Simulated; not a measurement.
# ReB2 (P6_3/mmc): response to moved atoms and strain

Aim: move atoms of ReB2 (P6_3/mmc) or strain its cell, and read the forces, the stress and the rise in energy.

Method: DFT PBE with spin–orbit coupling, plane waves, PAW.

3 further runs of the same task are left out: 2 that didn't finish, 1 set aside as unsound or not needed.

### 1 The starting structure

Symmetry: P6_3/mmc, No. 194, hexagonal system. The conventional cell has a = 2.909 Å, b = 2.909 Å, c = 7.497 Å, α = 90.00°, β = 90.00°, γ = 120.00°. Around Re (site symmetry -6m2) lie 8 B at 2.23 to 2.26 Å. B (site symmetry 3m) is surrounded by 3 B at 1.82 Å and 4 Re at 2.23 to 2.26 Å.

Coordinates:

```xyz
6
Lattice="2.9091 0.0000 0.0000 -1.4546 2.5194 0.0000 0.0000 0.0000 7.4971" Properties=species:S:1:pos:R:3 pbc="T T T"
Re    0.0000    1.6796    1.8743
Re    1.4546    0.8398    5.6228
B     0.0000    1.6796    4.1041
B     1.4546    0.8398    0.3556
B     0.0000    1.6796    7.1415
B     1.4546    0.8398    3.3929
```

This cell comes from an earlier session at PBE with spin–orbit coupling: 9.158 Å³/atom at 0.00 GPa, on a 12×12×4 mesh.

The changes: atom 3 (B) moved 0.08 Å along x; strain e3 = -0.01, atoms carried along.

### 2 Atom 3 (B) moved 0.08 Å along x

input.yaml reads:

```yaml
crystal:
  lattice:
    - [2.9091034107, 0.0, 0.0]
    - [-1.4545517053, 2.5193574559, 0.0]
    - [0.0, 0.0, 7.4970581277]
  atoms:
    - { symbol: Re, position: [0.3333333333, 0.6666666667, 0.25] }
    - { symbol: Re, position: [0.6666666667, 0.3333333333, 0.75] }
    - { symbol: B, position: [0.3608332152, 0.6666666667, 0.54743257] }
    - { symbol: B, position: [0.6666666667, 0.3333333333, 0.04743257] }
    - { symbol: B, position: [0.3333333333, 0.6666666667, 0.95256743] }
    - { symbol: B, position: [0.6666666667, 0.3333333333, 0.45256743] }
basis:
  ecutwfc: 420
  ecutrho_ratio: 4
kpoints:
  mp_grid: { grid: [12, 12, 4] }
hamiltonian:
  xc: pbe
scf:
  occupations: { method: gaussian, width: 0.05 }
output:
  forces: true
  stress: true
  eigenvalues: true
  populations: true
  write_density: true
  write_potential: true
  elf: true
  volumetric_format: npy
magnetization:
  noncollinear: true
  spin_orbit: true
```

Launch:

```sh
> dft run input.yaml --threads 4 --pin off --max-ram 7168MiB --backend cpu --events-out ev --progress --plain --runs-dir out
```

Log (excerpt; [...] marks lines left out):

```text
Warning: RAYON_NUM_THREADS=4 ignored (pool sized by the plan → 4); use --threads N
[...]
Pseudopotentials: kind: paw_fr
Pseudopotential: Re, paw_fr, valence charge 15, recommended cutoff 420 eV (normal), Re.paw#standard-fr
Pseudopotential: B, paw_fr, valence charge 3, recommended cutoff 420 eV (normal), B.paw#standard-fr
Functional definition: PBE
[...]
non-collinear run that drives no moment, with spin-orbit: no starting moment large enough to seed its density (crystal.atoms[].spin), no starting occupations that ask for one, no magnetisation constraint and no magnetic field, so the semilocal B_xc is pinned to zero
Crystal: 6 atoms, lattice volume = 54.946 Å³
Basis set: ecut = 420 eV, 1069 PW (Γ), exchange–correlation on 40×40×108 points (8 copies of the dense FFT grid, shifted against one another)
Bands: 54, of which v1, the nominal top of the filled ones, is band 42 counted from 1 (41 counted from 0)
Symmetry: 1 space group operations + 1 with time reversal
Magnetic group: BNS 1.2 (UNI 2), of the structure as read, at distance tolerance 3.8e-5 Å
k-points: 292 of 576 (time reversal used)
Projection manifold: j_resolved (fully-relativistic pseudo-atomic orbitals)
[...]
SCF iter   1: F=—  HF=-22418.586335 eV  |F-HF|=—  |Δ(HF+E_count)|=         —  Δρ=1.05e-1  dr2=1.03e1  dr2_m=0.00e0 (ungated)  ethr=3.10e-3  |M|=0.00e0 ∫|m|=0.00e0 μB  |m|>n=0.0e0 m-floor=0.0e0 τ_xc=0.0e0  β_m=0.30  ⟨swp⟩=5.7  Hψ=73028  notcnv=0  defer=314
[...]
SCF converged after 9 iterations
Magnetization: |M| = 0.0000 μB,  M = (+0.0000, +0.0000, +0.0000) μB
Absolute magnetization: 0.0000 μB (∫|m|)
  site 0: m = (+0.0000, +0.0000, +0.0000) μB, |m| = 0.0000 μB  (R = 0.92 Å)
  site 1: m = (+0.0000, +0.0000, +0.0000) μB, |m| = 0.0000 μB  (R = 0.91 Å)
  site 2: m = (+0.0000, +0.0000, +0.0000) μB, |m| = 0.0000 μB  (R = 0.73 Å)
  site 3: m = (+0.0000, +0.0000, +0.0000) μB, |m| = 0.0000 μB  (R = 0.75 Å)
  site 4: m = (+0.0000, +0.0000, +0.0000) μB, |m| = 0.0000 μB  (R = 0.75 Å)
  site 5: m = (+0.0000, +0.0000, +0.0000) μB, |m| = 0.0000 μB  (R = 0.73 Å)
Free energy (F): -22416.041962 eV
[...]
E sigma→0 (E₀):  -22416.040607 eV
Entropy (-TS):   -0.002710 eV (-0.452 meV/atom)
Fermi energy:    18.272449 eV
[...]
--- Forces (eV/Å), atoms counted from 1 ---
  atom   1  Re     0.13254300    -0.00269214     0.01104677
  atom   2  Re     0.50248683    -0.03709936     0.04432650
  atom   3  B     -1.06808842     0.12182346     0.00215092
  atom   4  B      0.00411565    -0.00182953     0.00235182
  atom   5  B     -0.07085931     0.00129058     0.00573994
  atom   6  B      0.49980273    -0.08149261    -0.06561586
[...]
--- Stress (GPa, compression-positive) ---
        0.430869      -1.535128      -0.045668
       -1.535128       0.131977       0.043094
       -0.045668       0.043094       0.285138
  P = ⅓ Tr σ = 0.2827 GPa (2.827 kbar)
--- Band table (eV; the first three rows and the last of 292) ---
[...]
--- Löwdin populations: 6 sites ---
  site symbol       q [e]
     0     Re     14.1974
     1     Re     14.1980
     2      B      3.3542
     3      B      3.3555
     4      B      3.3552
     5      B      3.3562
  spilling = 0.004368 (of n_electrons = 42.000000)
```

Wall time 1.8 min (4 threads of Arm Neoverse V1, shared host); peak memory 1.6 GiB.

Result: volume 9.158 Å³/atom, pressure 0.28 GPa, metallic.

Forces on the atoms, as numbers:

```csv
atom,x (eV/Å),y (eV/Å),z (eV/Å)
Re1,0.133,-0.003,0.011
Re2,0.502,-0.037,0.044
B3,-1.068,0.122,0.002
B5,-0.071,0.001,0.006
B6,0.500,-0.081,-0.066
```

Density in a lattice plane of the grid's cell (edges 2.91 and 7.50 Å, at 0.333 of the third edge), which holds Re and B.

Ten even steps from ' ' (0.31 e/Å³) to '@' (6.87 e/Å³):
```
                    
                    
          ..::::..  
        ..++%%%%**::
        ::##@@@@@@==
        ..++%%%%**::
          ..::::..  
                    
                    
                    
                    
                    
                    
                    
  ....              
                    
                    
                    
                    
                    
```
Columns run along the first of these edges and rows up along the second, over one cell in 10 and 20 even steps from the bottom left corner. Atoms in the plane (fractional): Re at (0.67, 0.75), B at (0.67, 0.05), B at (0.67, 0.45).

ELF in the same plane.

Ten even steps from ' ' (0.01) to '@' (0.72):
```
%%**++##@@@@@@%%@@@@
####**##**++======++
==****++--==****++==
--==++--++@@@@@@@@##
--==++--**@@**++@@%%
--==++--++@@@@@@@@##
==****++--==****++--
******##**++======++
%%**++##@@@@@@%%%%%%
%%****%%@@##--::++%%
%%**++##%%==    ::##
##==--**%%##==--##%%
==::::--**%%%%%%%%##
--====----++****++==
--++++==::----==--::
--====----++****++==
==::::--**%%%%%%%%##
##==--**%%##==--##%%
%%**++##%%==    ::##
%%****%%@@##--::**@@
```
Columns run along the first of these edges and rows up along the second, over one cell in 10 and 20 even steps from the bottom left corner. Atoms in the plane (fractional): Re at (0.67, 0.75), B at (0.67, 0.05), B at (0.67, 0.45).

Both are smooth fields of the valence electrons: close to the nuclei they are not physical.

The highest ELF values outside the cores: 0.85 on the B–B line, 0.9 Å from B; 0.48 between the atoms, 1.7 Å from Re.

### 3 Strain e3 = -0.01, atoms carried along

Changes to input.yaml since step 2:

```diff
@@ -4,3 +4,3 @@
     - [-1.4545517053, 2.5193574559, 0.0]
-    - [0.0, 0.0, 7.4970581277]
+    - [0.0, 0.0, 7.4220875464]
   atoms:
@@ -8,3 +8,3 @@
     - { symbol: Re, position: [0.6666666667, 0.3333333333, 0.75] }
-    - { symbol: B, position: [0.3608332152, 0.6666666667, 0.54743257] }
+    - { symbol: B, position: [0.3333333333, 0.6666666667, 0.54743257] }
     - { symbol: B, position: [0.6666666667, 0.3333333333, 0.04743257] }
@@ -26,6 +26,2 @@
   populations: true
-  write_density: true
-  write_potential: true
-  elf: true
-  volumetric_format: npy
 magnetization:
```

Launch:

```sh
> dft run input.yaml --threads 4 --pin off --max-ram 7168MiB --backend cpu --events-out ev --progress --plain --runs-dir out
```

Log (excerpt; [...] marks lines left out):

```text
Warning: RAYON_NUM_THREADS=4 ignored (pool sized by the plan → 4); use --threads N
[...]
[... 4 set-up lines as earlier in the session ...]
[...]
non-collinear run that drives no moment, with spin-orbit: no starting moment large enough to seed its density (crystal.atoms[].spin), no starting occupations that ask for one, no magnetisation constraint and no magnetic field, so the semilocal B_xc is pinned to zero
Crystal: 6 atoms, lattice volume = 54.397 Å³
Basis set: ecut = 420 eV, 1057 PW (Γ), exchange–correlation on 40×40×100 points (8 copies of the dense FFT grid, shifted against one another)
Bands: 54, of which v1, the nominal top of the filled ones, is band 42 counted from 1 (41 counted from 0)
[...]
Free energy (F): -22416.066357 eV
[...]
E sigma→0 (E₀):  -22416.064944 eV
Entropy (-TS):   -0.002824 eV (-0.471 meV/atom)
Fermi energy:    18.471253 eV
[...]
--- Forces (eV/Å), atoms counted from 1 ---
  atom   1  Re     0.00000000    -0.00000000     0.00000000
  atom   2  Re    -0.00000000     0.00000000    -0.00000000
  atom   3  B     -0.00000000     0.00000000     0.06094832
  atom   4  B     -0.00000000    -0.00000000     0.06094832
  atom   5  B      0.00000000     0.00000000    -0.06094832
  atom   6  B      0.00000000    -0.00000000    -0.06094832
[...]
--- Stress (GPa, compression-positive) ---
        1.163029      -0.000000       0.000000
       -0.000000       1.163029      -0.000000
        0.000000      -0.000000      10.738913
  P = ⅓ Tr σ = 4.3550 GPa (43.550 kbar)
--- Band table (eV; the first three rows and the last of 57) ---
[...]
--- Löwdin populations: 6 sites ---
  site symbol       q [e]
     0     Re     14.1972
     1     Re     14.1972
     2      B      3.3558
     3      B      3.3558
     4      B      3.3558
     5      B      3.3558
  spilling = 0.004340 (of n_electrons = 42.000000)
```

Run time: 13 s. Hardware: 4 threads of Arm Neoverse V1, shared host; peak memory 0.69 GiB.

Result: volume 9.066 Å³/atom, pressure 4.35 GPa, metallic.

Forces on the atoms, as numbers:

```csv
atom,x (eV/Å),y (eV/Å),z (eV/Å)
B3,0.000,0.000,0.061
B4,0.000,0.000,0.061
B5,0.000,0.000,-0.061
B6,0.000,0.000,-0.061
```

### 4 The distortions side by side

| change | change of free energy (meV/atom) | largest force (eV/Å) | largest change of stress (GPa) |
| --- | --- | --- | --- |
| atom 3 (B) moved 0.08 Å along x | 7.09 | 1.075 | 1.54 |
| strain e3 = -0.01, atoms carried along | 3.02 | 0.061 | 10.74 |

Moving atom 3 by 0.08 Å meets a restoring force of 1.068 eV/Å along the move, a force constant of about 13.4 eV/Å². The strain e3 = -0.01 changes that stress component by +10.74 GPa (compression positive), a ratio of 1074 GPa; that is a secant over a finite strain with the atoms carried along, not the elastic constant. No change lowers the energy by more than 0.5 meV/atom; other distortions weren't tried.
